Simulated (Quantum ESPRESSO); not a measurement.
## AlAs: dielectric tensor with PBEsol

**What was measured.**

From a printed reference work, textbook, for a bulk crystal of AlAs: high-frequency dielectric constant 8.16.

Crystal: AlAs.

```
As Al
1.0
     0.00000    2.83040    2.83040
     2.83040    0.00000    2.83040
     2.83040    2.83040    0.00000
As Al
1 1
Direct
  0.75000 0.75000 0.75000
  0.00000 0.00000 0.00000
```

```
Program             : Quantum ESPRESSO 7.5
Task                : dielectric tensor
Functional          : PBEsol
Potentials or basis : PseudoDojo 0.4 FR PBEsol standard
Cutoff              : 1143 eV
Density cutoff      : 4572 eV
k mesh              : 6 × 6 × 6, shifted
Occupations         : fermi-dirac, width 0.05 eV
Spin                : spin-orbit coupling, no magnetisation
Mixing beta         : 0.5
Most SCF iterations : 120
SCF threshold       : 4e-10 Ry
```

- Pressure: 0.6 GPa
- Electronic dielectric tensor (diagonal): 9.48
- Born charges (mean of the diagonal): As -2.13; Al +2.12 e

Levels at points of the mesh, in eV from the valence-band top:
```tsv
k point	band 16	band 17	band 18	band 19	band 20	band 21
(0.08, 0.08, 0.08)	-0.18	0.00	0.00	2.48	2.48	4.35
```

Electronic dielectric tensor:
```
9.48 0.00 0.00
0.00 9.48 0.00
0.00 0.00 9.48
```

Born effective charge tensors (e):
atom 1, As
```
-2.13  0.00  0.00
 0.00 -2.13  0.00
 0.00  0.00 -2.13
```
atom 2, Al
```
2.12 0.00 0.00
0.00 2.12 0.00
0.00 0.00 2.12
```

Wall time 21 min on 1 thread of Arm Neoverse V1, on a shared host, peak memory 0.23 GiB.

A measured high-frequency dielectric constant of AlAs is 8.16 (a printed reference work, textbook); the calculated 9.48 misses it by +16.2 %.
